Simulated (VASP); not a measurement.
# SnSeS (P3m1) in VASP: G0W0 quasiparticle levels with PBE

Aim: the G0W0 quasiparticle levels of SnSeS with PBE.

Everything below comes from runs of VASP 6.6.1. Logs are shortened: lines on timing, memory, paths and dates and some standing lists are left out, and cuts for length are marked.

## (1) The crystal as given

Symmetry: P3m1, No. 156, trigonal system. Conventional cell: a = 3.760 Å, b = 3.760 Å, c = 6.364 Å, α = 90.00°, β = 90.00°, γ = 120.00°. Sn (site symmetry 3m) has 3 S at 2.61 Å and 3 Se at 2.69 Å as nearest neighbours. Se (site symmetry 3m) is surrounded by 3 Sn at 2.69 Å. Around S (site symmetry 3m) lie 3 Sn at 2.61 Å.

The cell comes from a database or a generator and needn't be the stable form of this composition.

## (2) G0W0 quasiparticle levels, PBE

POSCAR

```
SnSeS
1.0
    3.7602027100      0.0000000000      0.0000000000
   -1.8801013550      3.2564310702      0.0000000000
    0.0000000000      0.0000000000      6.3640250100
Sn Se S
1 1 1
Direct
    0.3333333333      0.6666666667      0.0076460600
    0.0000000000      0.0000000000      0.7577104000
    0.6666666667      0.3333333333      0.2346445400
```

INCAR.step1

```
  PREC = Accurate
  ENCUT = 450
  EDIFF = 1E-8
  ISMEAR = 0
  SIGMA = 0.01
  LREAL = False
  LASPH = True
  NELM = 60
  ALGO = Normal
  LWAVE = True
  LCHARG = False
  GGA = PE
```

INCAR.step2

```
  PREC = Accurate
  ENCUT = 450
  EDIFF = 1E-8
  ISMEAR = 0
  SIGMA = 0.01
  LREAL = False
  LASPH = True
  NELM = 1
  ALGO = Exact
  LWAVE = True
  LCHARG = False
  GGA = PE
  NBANDS = 494
  LOPTICS = True
  ISTART = 1
```

INCAR.step3

```
  PREC = Accurate
  ENCUT = 450
  EDIFF = 1E-8
  ISMEAR = 0
  SIGMA = 0.01
  LREAL = False
  LASPH = True
  ALGO = EVGW0
  LWAVE = True
  LCHARG = False
  GGA = PE
  NELMGW = 1
  NBANDS = 494
  ENCUTGW = 150
  NOMEGA = 64
  PRECFOCK = Fast
  ISTART = 1
  NBANDSGW = 21
```

INCAR.step4

```
  PREC = Accurate
  ENCUT = 450
  EDIFF = 1E-8
  ISMEAR = 0
  SIGMA = 0.01
  LREAL = False
  LASPH = True
  ALGO = BSE
  LWAVE = False
  LCHARG = False
  GGA = PE
  NBANDS = 494
  ENCUTGW = 150
  NBANDSO = 3
  NBANDSV = 6
  ANTIRES = 0
  OMEGAMAX = 20
  PRECFOCK = Fast
  ISTART = 1
  NBSEEIG = 10
```

KPOINTS

```
Automatic mesh
0
Gamma
  4 4 2
```

Potentials or basis: VASP PAW PBE potentials, release 64 (Sn_d_GW, Se_GW, S_GW).

On the command line:

```sh
> cat potpaw_PBE.64/Sn_d_GW/POTCAR potpaw_PBE.64/Se_GW/POTCAR potpaw_PBE.64/S_GW/POTCAR > POTCAR
> cp INCAR.step1 INCAR
> mpirun -np 1 vasp_std > vasp.out
> cp INCAR.step2 INCAR
> mpirun -np 1 vasp_std > vasp.out
> cp INCAR.step3 INCAR
> mpirun -np 1 vasp_std > vasp.out
> cp INCAR.step4 INCAR
> mpirun -np 1 vasp_std > vasp.out
```

OUTCAR:

```text
PREC = Accurate
   ENCUT = 450
   EDIFF = 1E-8
   ISMEAR = 0
   LREAL = False
   LASPH = True
   GGA = PE
   ENCUTGW = 150
   PRECFOCK = Fast
   ISTART = 1

 ion  position               nearest neighbor table
   1  0.333  0.667  0.008-   3 2.61   3 2.61   3 2.61   2 2.69   2 2.69   2 2.69
   2  0.000  0.000  0.758-   1 2.69   1 2.69   1 2.69
   3  0.667  0.333  0.235-   1 2.61   1 2.61   1 2.61

  LATTYP: Found a hexagonal cell.
 ALAT       =     3.7602027100
 C/A-ratio  =     1.6924685983

  Lattice vectors:

 A1 = (   3.7602027100,   0.0000000000,   0.0000000000)
 A2 = (  -1.8801013550,   3.2564310702,   0.0000000000)
 A3 = (   0.0000000000,   0.0000000000,   6.3640250100)

Analysis of symmetry for initial positions (statically):
=====================================================================
 Subroutine PRICEL returns:
 Original cell was already a primitive cell.

 Routine SETGRP: Setting up the symmetry group for a
 hexagonal supercell.

 Subroutine GETGRP returns: Found  6 space group operations
 (whereof  6 operations were pure point group operations)
 out of a pool of 24 trial point group operations.

The static configuration has the point symmetry C_3v.

Analysis of symmetry for dynamics (positions and initial velocities):
=====================================================================
 Subroutine PRICEL returns:
 Original cell was already a primitive cell.

 Routine SETGRP: Setting up the symmetry group for a
 hexagonal supercell.

 Subroutine GETGRP returns: Found  6 space group operations
 (whereof  6 operations were pure point group operations)
 out of a pool of 24 trial point group operations.

The dynamic configuration has the point symmetry C_3v.

 Subroutine INISYM returns: Found  6 space group operations
 (whereof  6 operations are pure point group operations),
 and found     1 'primitive' translations

----------------------------------------------------------------------------------------

                                     Primitive cell

  volume of cell :      77.9265

  direct lattice vectors                    reciprocal lattice vectors
     3.760202710  0.000000000  0.000000000     0.265943109  0.153542326  0.000000000
    -1.880101355  3.256431070  0.000000000     0.000000000  0.307084651  0.000000000
     0.000000000  0.000000000  6.364025010     0.000000000  0.000000000  0.157133261

  length of vectors
     3.760202710  3.760202710  6.364025010     0.307084651  0.307084651  0.157133261

  position of ions in fractional coordinates (direct lattice)
     0.333333333  0.666666667  0.007646060
     0.000000000  0.000000000  0.757710400
     0.666666667  0.333333333  0.234644540

  ion indices of the primitive-cell ions
   primitive index   ion index
                 1           1
                 2           2
                 3           3

----------------------------------------------------------------------------------------

 KPOINTS: Automatic mesh

Automatic generation of k-mesh.
 Grid dimensions read from file:
 generate k-points for:    4    4    2

 Generating k-lattice:

  Cartesian coordinates                     Fractional coordinates (reciprocal lattice)
     0.066485777  0.038385581  0.000000000     0.250000000  0.000000000  0.000000000
     0.000000000  0.076771163  0.000000000     0.000000000  0.250000000  0.000000000
     0.000000000  0.000000000  0.078566630     0.000000000  0.000000000  0.500000000

  Length of vectors
     0.076771163  0.076771163  0.078566630

  Shift w.r.t. Gamma in fractional coordinates (k-lattice)
     0.000000000  0.000000000  0.000000000

 Subroutine IBZKPT returns following result:
 ===========================================

 Found      8 irreducible k-points:

 Following reciprocal coordinates:
            Coordinates               Weight
  0.000000  0.000000  0.000000      1.000000
  0.250000  0.000000  0.000000      6.000000
  0.500000  0.000000  0.000000      3.000000
  0.250000  0.250000  0.000000      6.000000
  0.000000  0.000000  0.500000      1.000000
  0.250000  0.000000  0.500000      6.000000
  0.500000  0.000000  0.500000      3.000000
  0.250000  0.250000  0.500000      6.000000
   k-points           NKPTS =      8   k-points in BZ     NKDIM =     32   number of bands    NBANDS=    494
   number of dos      NEDOS =    301   number of ions     NIONS =      3
   total plane-waves  NPLWV =  37632
   dimension x,y,z NGX =    28 NGY =   28 NGZ =   48
   dimension x,y,z NGXF=    56 NGYF=   56 NGZF=   96
   ions per type =               1   1   1
   NGX,Y,Z   is equivalent  to a cutoff of  12.38, 12.38, 12.54 a.u.
   NGXF,Y,Z  is equivalent  to a cutoff of  24.76, 24.76, 25.08 a.u.
 SYSTEM =  unknown system
   PREC   = accura    normal or accurate (medium, high low for compatibility)
   ISTART =      1    job   : 0-new  1-cont  2-samecut
   ICHARG =      0    charge: 1-file 2-atom 10-const
   ISPIN  =      1    spin polarized calculation?
   LNONCOLLINEAR =      F non collinear calculations
   LSORBIT =      F    spin-orbit coupling
   LASPH  =      T    aspherical Exc in radial PAW
   ENCUT  =  450.0 eV  33.07 Ry    5.75 a.u.   6.50  6.50 11.01*2*pi/ulx,y,z
   NELM   =     60;   NELMIN=  2; NELMDL=  0     # of ELM steps
   EDIFF  = 0.1E-07   stopping-criterion for ELM
   LREAL  =      F    real-space projection
   EDIFFG = 0.1E-06   stopping-criterion for IOM
   NSW    =      0    number of steps for IOM
   IBRION =     -1    ionic relax: 0-MD 1-quasi-New 2-CG
   NFREE  =      0    steps in history (QN), initial steepest desc. (CG)
   ISIF   =      0    stress and relaxation
   ISYM   =      3    0-nonsym 1-usesym 2-fastsym
   POTIM  = 0.5000    time-step for ionic-motion
   TEBEG  =    0.0;   TEEND  =   0.0 temperature during run
   PSTRESS=    0.0 pullay stress
   NELECT =      26.0000    total number of electrons
   NUPDOWN=      -1.0000    fix difference up-down
   EMIN   =  10.00;   EMAX   =-10.00  energy-range for DOS
   EFERMI =   0.00;   METHOD = LEGACY
   ISMEAR =     0;   SIGMA  =   0.01  broadening in eV -4-tet -1-fermi 0-gaus
   EFERMI_NEDOS =   21; number of points for ismear=-14 and -15
   IALGO  =     38    algorithm
   IMIX   =      4    mixing-type and parameters
     AMIX     =   0.40;   BMIX     =  1.00
     AMIX_MAG =   1.60;   BMIX_MAG =  1.00
  volume/ion in A,a.u.               =      25.98       175.29
  Fermi-wavevector in a.u.,A,eV,Ry     =   1.135458  2.145704 17.541502  1.289264
  Thomas-Fermi vector in A             =   2.272162
   LORBIT       =      0    0 simple, 1 ext, 2 COOP (PROOUT), +10 PAW based schemes
   GGA     = PE    functional components
   LHFCALC =     T    Hartree Fock is set to
   PRECFOCK=fast      Normal, Fast or Accurate (Low or Medium for compatibility)
   ENCUT4O =  -1.0   cutoff for four orbital integrals eV
   NKREDX  =     1    reduce k-point grid by
   NKREDY  =     1    reduce k-point grid by
   NKREDZ  =     1    reduce k-point grid by
   AEXX    =    1.0000 exact exchange contribution
   HFSCREEN=    0.0000 screening length (either q_TF or 0.3 A-1)
   HFSCREENC=   0.0000 screening length for correlation (either q_TF or 0.3 A-1)
   ENCUTFOCK=  -1.0 apply spherical cutoff to Coloumb kernel
   IVDW    =     0    specifies the selected vdW correction
   LEPSILON=     F    determine dielectric tensor
   LRPA    =     F    only Hartree local field effects (RPA)
   LRPAFORCE           =     F    calculate RPA forces
   ENCUTGW             = 150.0    cutoff for response function in eV
   ENCUTGWSOFT         = 120.0    soft cutoff for Coulomb kernel in GW response function in eV
   ENCUTLF             =  -1.0    cutoff for local field effects
   NELMGW              =     1    number of iterations in solving QP/BSE equation
   NELMHF              =     1    number of iterations in the inner HF iteration
   NKREDLFX            =     1    NKREDLFY  =   1   NKREDLFZ  =   1
 non-spin polarized calculation
 Gauss-broadening in eV      SIGMA  =   0.01
  energy-cutoff  :      450.00
  volume of cell :       77.93
 maximum number of plane-waves:      1702
 NGX is ok and might be reduce to    28
  NGX = 14; NGY = 14; NGZ = 24
   NGX = 13   NGY = 13   NGZ = 23
 maximum number of plane-waves:       337

 BSE (scaLAPACK) attempting allocation of   0.005 Gbyte  rank=    576

=======================================================================
```

Run time: 19 min. Hardware: 1 thread of Intel Xeon Platinum 8259CL at 2.50GHz (Skylake/Cascade Lake), shared host; peak memory 0.93 GiB.

Results:

```
Band gap on the k mesh, mean-field level : 0.98 eV, indirect (least direct gap 1.38 eV)
Quasiparticle gap                        : 1.69 eV
Least direct quasiparticle gap           : 2.11 eV
```

Dielectric function (mean over the directions given):
```
energy (eV)  real part  imaginary part
       0.32       8.15            0.05
       0.80       8.58            0.15
       1.28       9.84            0.48
       1.76      11.62            8.69
       2.32       7.40            2.14
       2.80       7.70            2.53
       3.28      11.85            3.53
       3.76       1.58            9.68
       4.32       8.86            8.15
       4.80      -7.56            8.49
       5.29      -2.48            8.45
       5.85      -1.32            2.61
       6.33      -0.23            5.11
       6.81      -1.30            3.02
       7.29       0.69            3.80
       7.85      -1.19            2.55
       8.33       0.25            3.02
       8.81      -0.25            2.06
       9.37      -1.19            3.06
       9.85       0.66            1.46
      10.33       0.52            3.30
      10.81      -0.34            4.58
      11.37       0.69            1.50
      11.85       4.74            3.48
      12.33      -5.33            1.75
      12.89      -2.43            0.28
      13.37      -1.54            0.13
      13.85      -1.07            0.08
      14.33      -0.76            0.05
      14.89      -0.50            0.04
      15.38      -0.33            0.03
      15.86      -0.20            0.03
      16.42      -0.08            0.02
      16.90       0.02            0.02
      17.38       0.09            0.01
      17.86       0.16            0.01
      18.42       0.23            0.01
      18.90       0.28            0.01
      19.38       0.33            0.01
      19.94       0.37            0.01
```

Lowest excitation energies (eV) and strengths:
```csv
energy,strength
1.777,0
1.789,8.94
1.789,8.98
1.821,0.207
1.822,0.191
2.003,0.0127
2.003,0.0124
2.003,0
2.128,0.176
2.128,0.174
```

Caveat: the k mesh is coarse (spacing up to 0.49 Å⁻¹), so the values aren't converged; bands, screening cutoff and mesh are small and nothing is extrapolated, so the quasiparticle values aren't converged; spectra need much finer meshes, so this one isn't converged; spin-orbit coupling is left out, which moves the levels of the heavy elements. A k mesh can miss the band edges.
